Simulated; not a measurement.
A plane-wave DFT run (scalar-relativistic PAW potentials unless the input names others): input and command.

```yaml
crystal:
  lattice:
    - [0.0, 4.3797259441, -4.3797259441]
    - [4.3797259441, 4.3797259441, 0.0]
    - [4.3797259441, 0.0, -4.3797259441]
  atoms:
    - { symbol: Si, position: [0.375904909, 0.375904909, 0.375904909] }
    - { symbol: Si, position: [0.375904909, 0.872285273, 0.375904909] }
    - { symbol: Si, position: [0.872285273, 0.375904909, 0.375904909] }
    - { symbol: Si, position: [0.8812243164, 0.8812243164, 0.3563270507] }
    - { symbol: Si, position: [0.375904909, 0.375904909, 0.872285273] }
    - { symbol: Si, position: [0.3563270507, 0.8812243164, 0.8812243164] }
    - { symbol: Si, position: [0.8812243164, 0.3563270507, 0.8812243164] }
    - { symbol: Si, position: [0.8812243164, 0.8812243164, 0.8812243164] }
    - { symbol: C, position: [0.5015995989, 0.5015995989, -0.0015995989] }
    - { symbol: C, position: [0.5015995989, -0.0015995989, -0.0015995989] }
    - { symbol: C, position: [0.9984004011, 0.5015995989, -0.0015995989] }
    - { symbol: C, position: [1.0, 0.0, 0.0] }
    - { symbol: C, position: [0.5, 0.5, 0.5] }
    - { symbol: C, position: [0.5015995989, -0.0015995989, 0.5015995989] }
    - { symbol: C, position: [0.9984004011, 0.5015995989, 0.5015995989] }
    - { symbol: C, position: [0.9984004011, -0.0015995989, 0.5015995989] }
    - { symbol: Li, position: [0.75, 0.75, 0.75] }
  host:
    lattice:
      - [0.0, 2.189862972, 2.189862972]
      - [2.189862972, 0.0, 2.189862972]
      - [2.189862972, 2.189862972, 0.0]
    atoms:
      - { symbol: Si, position: [0.25, 0.25, 0.25] }
      - { symbol: C, position: [0.0, 0.0, 0.0] }
total_charge: 1
basis:
  ecutwfc: 420
  xc_grid: 2
kpoints:
  mp_grid: { grid: [4, 4, 4], shift: [0.0, 0.0, 0.0] }
hamiltonian:
  xc: pbe
  hubbard: { sites: [{ species: C, l: p, u_eff: 20.0 }] }
scf:
  occupations: { method: gaussian, width: 0.01 }
  max_iter: 80
output:
  forces: true
  eigenvalues: true
```

```bash
dft run input.yaml --threads 4 --pin off --max-ram 8192MiB --backend cpu --events-out ev --progress --plain --runs-dir out
```

Abridged log:
```
Basis set: ecut = 420 eV, 3287 PW (Γ), exchange–correlation on 90×90×90 points (8 copies of the dense FFT grid, shifted against one another)
Bands: 50, of which v1, the nominal top of the filled ones, is band 33 counted from 1 (32 counted from 0)
Symmetry: 24 space group operations
k-points: 8 of 64 (time reversal used)
SCF iter   1: F=—  HF=-7166.230096 eV  |F-HF|=—  |Δ(HF+E_count)|=         —  Δρ=8.59e-2  dr2=1.71e1  ethr=3.10e-3  ⟨swp⟩=6.6  Hψ=1878  notcnv=0  defer=30
SCF iter   2: F=—  HF=-7188.713175 eV  |F-HF|=—  |Δ(HF+E_count)|=    2.25e1  Δρ=7.71e-2  dr2=1.31e1  ethr=3.10e-3  ⟨swp⟩=3.0  Hψ=819  notcnv=0  defer=83
SCF iter   3: F=—  HF=-7202.897552 eV  |F-HF|=—  |Δ(HF+E_count)|=    1.42e1  Δρ=2.00e-2  dr2=5.63e-1  ethr=3.10e-3  ⟨swp⟩=5.4  Hψ=1138  notcnv=0  defer=81
SCF iter   4: F=—  HF=-7202.844408 eV  |F-HF|=—  |Δ(HF+E_count)|=   5.31e-2  Δρ=8.76e-3  dr2=9.24e-2  ethr=8.53e-4  ⟨swp⟩=2.5  Hψ=534  notcnv=0  defer=82
SCF iter   5: F=—  HF=-7202.860648 eV  |F-HF|=—  |Δ(HF+E_count)|=   1.62e-2  Δρ=1.43e-3  dr2=4.09e-3  ethr=1.40e-4  ⟨swp⟩=2.8  Hψ=614  notcnv=0  defer=82
SCF iter   6: F=—  HF=-7202.862245 eV  |F-HF|=—  |Δ(HF+E_count)|=   1.60e-3  Δρ=2.98e-4  dr2=1.40e-4  ethr=6.20e-6  ⟨swp⟩=2.4  Hψ=631  notcnv=0  defer=82
SCF iter   7: F=—  HF=-7202.862367 eV  |F-HF|=—  |Δ(HF+E_count)|=   1.22e-4  Δρ=5.48e-5  dr2=3.76e-6  ethr=2.12e-7  ⟨swp⟩=2.0  Hψ=611  notcnv=0  defer=82
SCF iter   8: F=—  HF=-7202.862432 eV  |F-HF|=—  |Δ(HF+E_count)|=   6.56e-5  Δρ=1.96e-5  dr2=5.80e-7  ethr=5.70e-9  ⟨swp⟩=2.1  Hψ=595  notcnv=0  defer=82
SCF iter   9: F=-7202.862433 eV  HF=-7202.862433 eV  |F-HF|=1.70e-8  |Δ(HF+E_count)|=   3.23e-7  Δρ=4.90e-6  dr2=4.13e-8  ethr=1.52e-10  ⟨swp⟩=16.6  Hψ=2665  notcnv=0
SCF 1 converged in 9 iterations: F = -7202.862433 eV  dr2 = 4.13e-8
SCF converged after 9 iterations
Free energy (F): -7202.862433 eV
Harris-Foulkes:  -7202.862433 eV  (|F-HF|=1.70e-8)
Internal energy: -7202.862433 eV  (E = F + TS)
E sigma→0 (E₀):  -7202.862433 eV
Fermi energy:    8.853005 eV
--- Forces (eV/Å), atoms counted from 1 ---
  atom   1  Si     0.06957101     0.06957101    -0.06957101
  atom   2  Si    -0.06957101    -0.06957101    -0.06957101
  atom   3  Si     0.06957101    -0.06957101     0.06957101
  atom   4  Si    -0.31916472     0.31916472     0.31916472
  atom   5  Si    -0.06957101     0.06957101     0.06957101
  atom   6  Si     0.31916472    -0.31916472     0.31916472
  atom   7  Si    -0.31916472    -0.31916472    -0.31916472
  atom   8  Si     0.31916472     0.31916472    -0.31916472
  atom   9  C      0.00000000     0.25471968     0.00000000
  atom  10  C     -0.25471968     0.00000000     0.00000000
  atom  11  C      0.00000000     0.00000000     0.25471968
  atom  12  C      0.00000000     0.00000000     0.00000000
  atom  13  C      0.00000000     0.00000000     0.00000000
  atom  14  C      0.00000000     0.00000000    -0.25471968
  atom  15  C      0.25471968     0.00000000     0.00000000
  atom  16  C      0.00000000    -0.25471968     0.00000000
  atom  17  Li     0.00000000     0.00000000     0.00000000
Occupation matrices written to <dir>
```

Problem. Find the fault.

Solution. The fault is an enormous or negative U (hamiltonian.hubbard: not typed → {"sites": [{"species": "C", "l": "p", "u_eff": 20.0}]}, the first being the value of the sound run). Setting it back cures it. The run converged all the same, with an energy at zero smearing 6.3 eV/atom above the reference's (the Hamiltonian itself differs), largest force 0.553 eV/Å, gap on the mesh 4.02 eV, so convergence alone doesn't show that an input is right. A reference run on usual settings, whose relaxation ended at this geometry, converged, and the end of its own relaxation has largest force 0.006 eV/Å, gap on the mesh 1.18 eV.

The run took 1.6 s on 4 threads of Intel(R) Xeon(R) 6975P-C (Granite Rapids), with other jobs on the host, peak memory 0.54 GiB.